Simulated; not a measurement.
A surface is cut from this relaxed crystal of CaZn2Sb2:

```yaml
crystal:
  lattice:
    - [4.41259, 0.00000, 0.00000]
    - [-2.20630, 3.82142, 0.00000]
    - [0.00000, 0.00000, 7.33886]
  atoms:
    - { symbol: Ca, position: [0.00000, 0.00000, 0.00000] }
    - { symbol: Zn, position: [0.33333, 0.66667, 0.63243] }
    - { symbol: Zn, position: [0.66667, 0.33333, 0.36757] }
    - { symbol: Sb, position: [0.33333, 0.66667, 0.25658] }
    - { symbol: Sb, position: [0.66667, 0.33333, 0.74342] }
```

Miller indices refer to the conventional cell of P-3m1 (No. 164), a = 4.413 Å, b = 4.413 Å, c = 7.339 Å, α = 90.00°, β = 90.00°, γ = 120.00°.

The (001) slab of 9 planes, 10.9 Å thick with 15 Å of vacuum as cut; outer planes Sb (top) and Sb (bottom).

Level of theory: DFT PBEsol, scalar-relativistic, plane waves, PAW. Settings: cutoff 420 eV, Γ-centred mesh 9×9×1 on the computed 9-atom cell, Gaussian smearing of 0.10 eV; no spin polarisation. The cell repeats along c with a dipole correction in the vacuum.

The slab isn't stoichiometric (CaZn4Sb4), so its surface energy depends on the chemical potentials and isn't given.

With the atoms at the bulk's places:

- Work function: 5.21 eV

(1) What changes when all atoms relax within this surface cell and its symmetry?

Spin-orbit coupling is left out, which matters for the bands of heavy elements.

Results:

(1) The energy falls by 0.038 J/m² a face, and the largest move is 0.17 Å.

```json
{
  "Work function": "5.15 eV"
}
```

```csv
plane (bottom to top),atoms,"spacing to next, bulk (Å)",relaxed (Å),change (%)
1,Sb,0.815,0.849,+4.2
2,Zn,1.944,1.811,-6.8
3,Zn,0.815,0.997,+22.5
4,Sb,1.883,1.872,-0.6
5,Ca,1.883,1.872,-0.6
6,Sb,0.815,0.997,+22.5
7,Zn,1.944,1.811,-6.8
8,Zn,0.815,0.849,+4.2
9,Sb,,,
```

Timing: 7 of the runs behind this took 0.71 s to 2.4 min of wall time each (median 14 s), on 1 to 4 threads of AMD EPYC 7R32 (Zen 2), where recorded. Of these: PBEsol single point (2 runs, 5 to 9 atoms), 14 to 46 s each on one thread; PBEsol cell relaxation (5 atoms), 77 s on 2 threads; PBEsol relaxation (9 atoms), 2.4 min on one thread. The times give a sense of scale, and aren't a controlled comparison. Some hosts were shared, so the times are rough. The program was a development build.
